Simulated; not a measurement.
ZrSiTe: the relaxed cell by functional

The starting cell is an entry of the Crystallography Open Database (1964):

```yaml
crystal:
  lattice:
    - [3.69000, 0.00000, 0.00000]
    - [0.00000, 3.69000, 0.00000]
    - [0.00000, 0.00000, 9.56000]
  atoms:
    - { symbol: Zr, position: [0.00000, 0.50000, 0.23000] }
    - { symbol: Zr, position: [0.50000, 0.00000, 0.77000] }
    - { symbol: Si, position: [0.00000, 0.00000, 0.00000] }
    - { symbol: Si, position: [0.50000, 0.50000, 0.00000] }
    - { symbol: Te, position: [0.00000, 0.50000, 0.64000] }
    - { symbol: Te, position: [0.50000, 0.00000, 0.36000] }
```

Atoms and cell were relaxed at zero pressure with plane-wave PAW DFT (one set of PAW datasets, made under PBE, for all functionals; 420 eV; 9×9×4 Γ-centred mesh, fermi-dirac occupations of width 0.100 eV; no spin polarisation, no spin-orbit coupling, no dispersion correction), keeping the symmetry (P4/nmm, No. 129).

Problem. What cells and energies do LDA, PBEsol, PBE give?

Solution. The relaxed conventional cells:

```csv
functional,a (Å),c (Å),volume (Å³/atom),formation energy (eV/atom)
LDA,3.681,8.995,20.32,-0.893
PBEsol,3.692,9.176,20.84,-0.882
PBE,3.684,10.279,23.26,-0.814
the entry,3.690,9.560,21.69,–
```

LDA gives the smallest volume and PBE the largest, 14.5 % more, the usual order, since LDA overbinds and PBE's gradient terms loosen the lattice. Against the entry's volume: LDA -6.4 %, PBEsol -3.9 %, PBE +7.2 %. No verdict is drawn from this: the entry is old or was flagged in a check, so the entry may be off as well as the functionals. The axis c stretches most from LDA to PBE (14.3 %), so it is the softest direction. The formation energies span 0.08 eV an atom, lowest under LDA.

Caveats: each relaxation keeps the start's symmetry, so a distorted cell may lie lower; computed cells are at 0 K with fixed nuclei, while the entry holds thermal expansion, often some tenths of a per cent in volume and more in soft crystals; no spin-orbit coupling, which moves formation energies of heavy elements; the relaxed cell lies far from the entry, by an error of the functional or of the entry; formation energies are at zero smearing against the elements' usual phases under the same functional, gases as free molecules, uncorrected.

Timing: 4 timed runs behind this (inputs of 6 atoms) took 36 to 80 s of wall time each, on 2 threads of Arm Neoverse V1. Launch command: `dft run input.yaml --threads 2 --pin off --max-ram 5632MiB --backend cpu --events-out ev --progress --plain --runs-dir out`. The hosts were shared with other jobs. The program was a development build.
